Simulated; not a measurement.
A run of the program is set up as follows.

File input.yaml:

```yaml
crystal:
  lattice:
    - [3.091102, -2.626306, 0.0]
    - [3.091102, 2.626306, 0.0]
    - [-2.800159, 0.0, 5.130743]
  atoms:
    - { symbol: Nb, position: [0.150302, 0.229092, 0.295059] }
    - { symbol: Nb, position: [0.770908, 0.849698, 0.704941] }
    - { symbol: O, position: [0.362684, 0.791066, 0.353734] }
    - { symbol: O, position: [0.762114, 0.88408, 0.036049] }
    - { symbol: O, position: [0.11592, 0.237886, 0.963951] }
    - { symbol: O, position: [0.208934, 0.637316, 0.646266] }
    - { symbol: O, position: [0.71714, 0.28286, 0.5] }
hamiltonian:
  xc: r2scan
  pseudopotentials: { kind: paw }
kpoints:
  mp_grid: { grid: [7, 7, 5] }
  band_path:
    path:
      - [[0.0, -0.5, 0.5], [0.0, 0.0, 0.0], [-0.5, 0.0, 0.0]]
      - [[-0.5, -0.5, 0.5], [0.0, 0.0, 0.0], [0.5, 0.0, -0.5]]
      - [[0.5, -0.5, 0.0], [0.0, 0.0, 0.0], [0.0, 0.0, -0.5]]
      - [[0.0, -0.5, 0.0], [0.0, 0.0, 0.0]]
    npoints: 10
scf:
  occupations: { method: fermi_dirac, width: 0.05 }
  n_extra_bands: 17
output:
  forces: true
  stress: true
  eigenvalues: true
  fatbands: true
  write_density: true
  write_potential: true
  elf: true
  volumetric_format: npy
```

Potentials or basis: built-in PAW.

Launch:

```bash
$ dft run input.yaml --threads 4 --pin off --max-ram 11264MiB --backend cpu --events-out ev --progress --plain --runs-dir out
```

(1) What does it give for the band gap along the path?

(2) What does it give for the pressure?

(3) Estimate the band gap on the k mesh.

(4) Estimate the largest force.

Results:

(1) 2.21 eV, indirect (least direct gap 2.74 eV).

(2) -10.3 GPa.

(3) 2.26 eV, indirect (least direct gap 2.74 eV).

(4) 0.930 eV/Å.

Caveat: the k mesh misses the band edges, so the gap on the mesh is wider than the one along the path; the PAW data sets come from PBE, with cores solved anew for the run's functional, which leaves a small shift of forces and pressure.

The r2SCAN band structure behind this (7 atoms in its input) took 25 s on 4 threads of Arm Neoverse V2, with a peak memory of 0.7 GiB. The host was shared, and the program was a development build.
